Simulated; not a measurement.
# TiSi (Amm2): further runs

One crystal, TiSi, is run at these levels: PBE; tasks: single point.

Everything below comes from runs of the program. Logs are shortened: lines on timing, memory, paths and dates and some standing lists are left out, and cuts for length are marked.

**1. Starting point**

Symmetry: Amm2, No. 38, orthorhombic system. The conventional cell has a = 3.799 Å, b = 3.613 Å, c = 4.279 Å, α = 90.00°, β = 90.00°, γ = 90.00°. Ti (site symmetry mm2) is surrounded by 8 Si at 2.62 to 2.90 Å and 4 Ti at 2.80 Å. Si (site symmetry mm2) has 8 Ti at 2.62 to 2.90 Å and 4 Si at 2.80 Å as nearest neighbours.

The cell comes from a database or a generator and needn't be the stable form of this composition.

**2. Single point, PBE, 13.80 Å³/atom (volume scaled by 0.94)**

input.yaml reads:

```yaml
crystal:
  lattice:
    - [3.7213976681, 0.0, 0.0]
    - [0.0, 1.7698152839, 2.0958058675]
    - [0.0, -1.7698152839, 2.0958058675]
  atoms:
    - { symbol: Ti, position: [0.0, 0.044836, 0.044836] }
    - { symbol: Si, position: [0.5, 0.556664, 0.556664] }
kpoints:
  mp_grid: { grid: [7, 10, 10] }
scf:
  occupations: { method: fermi_dirac, width: 0.05 }
hamiltonian:
  xc: pbe
  pseudopotentials: { kind: all_electron, lapw: { basis_error: 0.0005 } }
output:
  forces: true
  stress: true
  eigenvalues: true
```

Potentials or basis: all-electron LAPW, scalar-relativistic.

Launch:

```sh
$ dft run input.yaml --threads 1 --pin off --max-ram 3072MiB --backend cpu --events-out ev --progress --plain --runs-dir out
```

Standard output:

```text
Warning: RAYON_NUM_THREADS=1 ignored (pool sized by the plan → 1); use --threads N
LAPW: plane waves up to 8.379 Å⁻¹, error target 5.0e-4 eV per atom; small_component_spin mean_spin; Si in spheres of 1.197 Å, 12 of its electrons in bands, Dirac shells []; Ti in spheres of 1.372 Å, 12 of its electrons in bands, Dirac shells [] (how accurate: hamiltonian.pseudopotentials.lapw.basis_error, Limitations)
Engine: dft, aarch64-unknown-linux-gnu
Pseudopotentials: kind: all_electron
Pseudopotential: Ti, LAPW, valence charge 12, lapw/all_electron/scalar/gaussian/Ti, Koelling and Harmon's equation, gaussian nucleus
Pseudopotential: Si, LAPW, valence charge 12, lapw/all_electron/scalar/gaussian/Si, Koelling and Harmon's equation, gaussian nucleus
Functional definition: PBE
  parameter kappa = 0.804
  parameter beta = 0.06672455060314922
  exchange = pbe_x(kappa = kappa, mu = beta*pi^2/3)
  correlation = pbe_c(beta = beta)
Crystal: 2 atoms, lattice volume = 27.607 Å³
Basis set: ecut = 267.5137804656824 eV, 269 PW (Γ), exchange–correlation at level 2
Bands: 16, of which v1, the nominal top of the filled ones, is band 12 counted from 1 (11 counted from 0)
Symmetry: 4 space group operations
Space group: Amm2 (ITA 38), of the structure as read, at distance tolerance 3.0e-5 Å
k-points: 124 of 700 (time reversal used)
Non-local potential: Ti, projectors of the file, none
Non-local potential: Si, projectors of the file, none
Initial density: superposition of atomic densities (chi_scale 0.1, normalization cell, long waves kept (reshape's long-wave potential 0.00 eV rms))
Initial wavefunctions: plane waves of lowest kinetic energy (no species holds an atomic orbital)
Functional: x = pbe(κ = 0.804, μ = 0.2195149727645171), c = pbe(β = 0.06672455060314922)
iter 1 solved again at ethr=7.83e-4 eV; its pass at ethr=1.00e-1 eV (dr2=1.88e-1 eV) is discarded
SCF iter   1: F=—  HF=-31126.783305 eV  |F-HF|=—  |Δ(HF+E_count)|=         —  Δρ=2.50e-2  dr2=1.88e-1  ethr=7.83e-4  ⟨swp⟩=2.7  Hψ=14009  notcnv=0
preconditioner: auto → none  [metal: Δε(μ)=0.024 eV  Ē_g=6.638 eV  σ=0.050 eV  W_gap=0.12  n_scr=6 (ndim 8)  ℏωp=20.0 eV  f_vac=0.000  D(μ)=1.15/eV (n_scr^D=6)  sad-step TF]
SCF iter   2: F=—  HF=-31126.682325 eV  |F-HF|=—  |Δ(HF+E_count)|=   1.01e-1  Δρ=1.79e-2  dr2=1.99e-1  ethr=7.83e-4  ⟨swp⟩=2.3  Hψ=6215  notcnv=0
SCF iter   3: F=—  HF=-31126.681718 eV  |F-HF|=—  |Δ(HF+E_count)|=   6.07e-4  Δρ=1.59e-2  dr2=1.46e-1  ethr=7.83e-4  ⟨swp⟩=3.0  Hψ=6924  notcnv=0
iter 4 solved again at ethr=1.34e-5 eV; its pass at ethr=6.08e-4 eV (dr2=3.21e-3 eV) is discarded
SCF iter   4: F=—  HF=-31126.621414 eV  |F-HF|=—  |Δ(HF+E_count)|=   6.03e-2  Δρ=3.54e-3  dr2=3.20e-3  ethr=1.34e-5  ⟨swp⟩=2.0  Hψ=10199  notcnv=0
SCF iter   5: F=—  HF=-31126.621406 eV  |F-HF|=—  |Δ(HF+E_count)|=         —  Δρ=5.16e-4  dr2=1.79e-4  ethr=1.33e-5  ⟨swp⟩=2.0  Hψ=5714  notcnv=0
the basis was enlarged: its passes take 1.4 MiB over the memory plan, 1 of 1 planned eigensolver slots
SCF iter   6: F=—  HF=-31126.621332 eV  |F-HF|=—  |Δ(HF+E_count)|=   7.46e-5  Δρ=5.02e-5  dr2=6.42e-7  ethr=7.44e-7  ⟨swp⟩=2.1  Hψ=5728  notcnv=0
SCF iter   7: F=-31126.621332 eV  HF=-31126.621332 eV  |F-HF|=4.33e-8  |Δ(HF+E_count)|=   2.31e-8  Δρ=8.76e-6  dr2=4.15e-8  ethr=2.67e-9  ⟨swp⟩=3.0  Hψ=6191  notcnv=0
SCF 1 converged in 7 iterations: F = -31126.621332 eV  dr2 = 4.15e-8
SCF converged after 7 iterations
Free energy (F): -31126.621332 eV
Harris-Foulkes:  -31126.621332 eV  (|F-HF|=4.33e-8)
Internal energy: -31126.612797 eV  (E = F + TS)
E sigma→0 (E₀):  -31126.617065 eV
Entropy (-TS):   -0.008534 eV (-4.267 meV/atom)
Fermi energy:    15.367813 eV
--- Per-component energies (eV) ---
  E_band       = -780.894402
  E_kinetic    = 31377.307912
  E_xc         = -1719.739313
  E_electrostatic = -60784.181396  (all electrons and nuclei)
  E_smearing   = -0.008534  (= −TS)
  E_closure    = 0.000000  (closes the sum)
  E_atoms      = -31113.477933  (free atoms, spherical and without spin; not in F)
  Σ components = -31126.621332   (vs F -31126.621332, Δ=0.00e0)
  Basis errors (estimates in eV, not in F): energy 7.2e-5 per atom: plane waves 5.1e-5 (2.6e-5 summed), levels above the bands 3.4e-37, relativity 5.4e-9, radial functions 2.1e-5, core shells 1.2e-7; eigenvalues (radial functions only) 9.0e-7; not estimated: angular momenta, meshes, grids; target (lapw.basis_error) 5.0e-4; muffin-tin radii Si 1.197 Å, Ti 1.372 Å
--- Forces (eV/Å), atoms counted from 1 ---
  atom   1  Ti     0.00000000     0.00000000     0.06369482
  atom   2  Si     0.00000000     0.00000000    -0.06368576
  max |Σ_I F_I| component: 9.06e-6 eV/Å
--- Stress (GPa, compression-positive) ---
       11.448101       0.000000       0.000000
        0.000000      10.132110       0.000000
        0.000000       0.000000       6.632822
  P = ⅓ Tr σ = 9.4043 GPa (94.043 kbar)
--- Band table (eV; the first three rows and the last of 124) ---
  k-point 0: bands = ["-118.6415", "-74.7173", "-74.6826", "-74.6349", "-41.1227", "-17.5561", "-17.1042", "-16.9751", "3.3834", "12.8863", "13.8345", "14.2328", "17.1635", "17.9599", "18.4634", "20.9343"]
  k-point 1: bands = ["-118.6415", "-74.7175", "-74.6828", "-74.6349", "-41.1145", "-17.5478", "-17.1408", "-16.9994", "3.5943", "13.0467", "13.6627", "14.2196", "17.3733", "18.0012", "18.2231", "19.8038"]
  k-point 2: bands = ["-118.6414", "-74.7181", "-74.6832", "-74.6348", "-41.0930", "-17.5263", "-17.2830", "-17.0139", "4.2151", "13.2682", "13.3092", "13.9402", "17.7062", "17.8045", "18.2743", "18.3355"]
  k-point 123: bands = ["-118.6408", "-74.7219", "-74.6857", "-74.6343", "-40.9566", "-17.6299", "-17.5280", "-17.4303", "10.2981", "11.1056", "12.0207", "12.7705", "17.1468", "17.7042", "18.8780", "19.8622"]
```

Wall time 29 s (1 thread of Arm Neoverse V1, shared host); peak memory 0.36 GiB.

What came out:

```
Free energy            : -31126.6213 eV
Pressure               : 9.4 GPa
Largest force          : 0.064 eV/Å
Band gap on the k mesh : none (metal or under the smearing width)
```

**3. Single point, PBE, 14.10 Å³/atom (volume scaled by 0.96)**

Changes to input.yaml since step 2:

```diff
@@ -2,5 +2,5 @@
   lattice:
-    - [3.7213976681, 0.0, 0.0]
-    - [0.0, 1.7698152839, 2.0958058675]
-    - [0.0, -1.7698152839, 2.0958058675]
+    - [3.7476055574, 0.0, 0.0]
+    - [0.0, 1.7822791824, 2.11056555]
+    - [0.0, -1.7822791824, 2.11056555]
   atoms:
```

Potentials or basis: all-electron LAPW, scalar-relativistic.

Launch:

```sh
$ dft run input.yaml --threads 1 --pin off --max-ram 3072MiB --backend cpu --events-out ev --progress --plain --runs-dir out
```

Run time: 29 s. Hardware: 1 thread of Arm Neoverse V1, shared host; peak memory 0.36 GiB.

It converged, with:

| Property | Result |
| --- | --- |
| Free energy | -31126.6493 eV |
| Pressure | 5.9 GPa |
| Largest force | 0.058 eV/Å |
| Band gap on the k mesh | none (metal or under the smearing width) |

**4. Single point, PBE, 14.39 Å³/atom (volume scaled by 0.98)**

Changes to input.yaml since step 3:

```diff
@@ -2,5 +2,5 @@
   lattice:
-    - [3.7476055574, 0.0, 0.0]
-    - [0.0, 1.7822791824, 2.11056555]
-    - [0.0, -1.7822791824, 2.11056555]
+    - [3.7734519297, 0.0, 0.0]
+    - [0.0, 1.7945711514, 2.1251216345]
+    - [0.0, -1.7945711514, 2.1251216345]
   atoms:
```

Launch:

```sh
$ dft run input.yaml --threads 1 --pin off --max-ram 3072MiB --backend cpu --events-out ev --progress --plain --runs-dir out
```

Wall time 29 s (1 thread of Arm Neoverse V1, shared host); peak memory 0.36 GiB.

It converged, with:

- Free energy: -31126.6650 eV
- Pressure: 2.7 GPa
- Largest force: 0.051 eV/Å
- Band gap on the k mesh: none (metal or under the smearing width)

**5. Single point, PBE, 14.68 Å³/atom**

Changes to input.yaml since step 4:

```diff
@@ -2,5 +2,5 @@
   lattice:
-    - [3.7734519297, 0.0, 0.0]
-    - [0.0, 1.7945711514, 2.1251216345]
-    - [0.0, -1.7945711514, 2.1251216345]
+    - [3.798949, 0.0, 0.0]
+    - [0.0, 1.806697, 2.139481]
+    - [0.0, -1.806697, 2.139481]
   atoms:
```

Launch:

```sh
$ dft run input.yaml --threads 1 --pin off --max-ram 3072MiB --backend cpu --events-out ev --progress --plain --runs-dir out
```

Wall time 29 s (1 thread of Arm Neoverse V1, shared host); peak memory 0.36 GiB.

It converged, with:

```yaml
Free_energy: -31126.6697 eV
Pressure: -0.1 GPa
Largest_force: 0.045 eV/Å
Band_gap_on_the_k_mesh: none (metal or under the smearing width)
```

**6. Single point, PBE, 14.98 Å³/atom (volume scaled by 1.02)**

Changes to input.yaml since step 5:

```diff
@@ -2,5 +2,5 @@
   lattice:
-    - [3.798949, 0.0, 0.0]
-    - [0.0, 1.806697, 2.139481]
-    - [0.0, -1.806697, 2.139481]
+    - [3.8241083359, 0.0, 0.0]
+    - [0.0, 1.8186622295, 2.1536501613]
+    - [0.0, -1.8186622295, 2.1536501613]
   atoms:
```

Potentials or basis: all-electron LAPW, scalar-relativistic.

Launch:

```sh
$ dft run input.yaml --threads 1 --pin off --max-ram 3072MiB --backend cpu --events-out ev --progress --plain --runs-dir out
```

Wall time 29 s (1 thread of Arm Neoverse V1, shared host); peak memory 0.36 GiB.

Results (log left out):

```yaml
Free_energy: -31126.6643 eV
Pressure: -2.7 GPa
Largest_force: 0.038 eV/Å
Band_gap_on_the_k_mesh: none (metal or under the smearing width)
```

**7. Single point, PBE, 15.27 Å³/atom (volume scaled by 1.04)**

Changes to input.yaml since step 6:

```diff
@@ -2,5 +2,5 @@
   lattice:
-    - [3.8241083359, 0.0, 0.0]
-    - [0.0, 1.8186622295, 2.1536501613]
-    - [0.0, -1.8186622295, 2.1536501613]
+    - [3.848940904, 0.0, 0.0]
+    - [0.0, 1.8304720554, 2.1676352944]
+    - [0.0, -1.8304720554, 2.1676352944]
   atoms:
```

Launch:

```sh
$ dft run input.yaml --threads 1 --pin off --max-ram 3072MiB --backend cpu --events-out ev --progress --plain --runs-dir out
```

Run time: 29 s. Hardware: 1 thread of Arm Neoverse V1, shared host; peak memory 0.36 GiB.

The run converged. Its results:

```
Free energy            : -31126.6499 eV
Pressure               : -5.1 GPa
Largest force          : 0.032 eV/Å
Band gap on the k mesh : none (metal or under the smearing width)
```

**8. Single point, PBE, 15.57 Å³/atom (volume scaled by 1.06)**

Changes to input.yaml since step 7:

```diff
@@ -2,5 +2,5 @@
   lattice:
-    - [3.848940904, 0.0, 0.0]
-    - [0.0, 1.8304720554, 2.1676352944]
-    - [0.0, -1.8304720554, 2.1676352944]
+    - [3.8734571121, 0.0, 0.0]
+    - [0.0, 1.8421314274, 2.1814422609]
+    - [0.0, -1.8421314274, 2.1814422609]
   atoms:
```

Launch:

```sh
$ dft run input.yaml --threads 1 --pin off --max-ram 3072MiB --backend cpu --events-out ev --progress --plain --runs-dir out
```

Wall time 29 s (1 thread of Arm Neoverse V1, shared host); peak memory 0.36 GiB.

The run converged. Its results:

* Free energy: -31126.6274 eV
* Pressure: -7.2 GPa
* Largest force: 0.026 eV/Å
* Band gap on the k mesh: none (metal or under the smearing width)

**9. For comparison**

An earlier run on the cell as given: functional PBE; potentials or basis all-electron LAPW, scalar-relativistic; cutoff 238 eV (chosen from the basis error); basis error allowed 0.001 eV/atom; k mesh 7 × 10 × 10; occupations fermi-dirac, width 0.05 eV; no spin polarisation.

- Pressure: -0.1 GPa
- Largest force: 0.045 eV/Å
- Band gap on the k mesh: none (metal or under the smearing width)
- Loewdin charges: Ti +0.41; Si -0.29 e
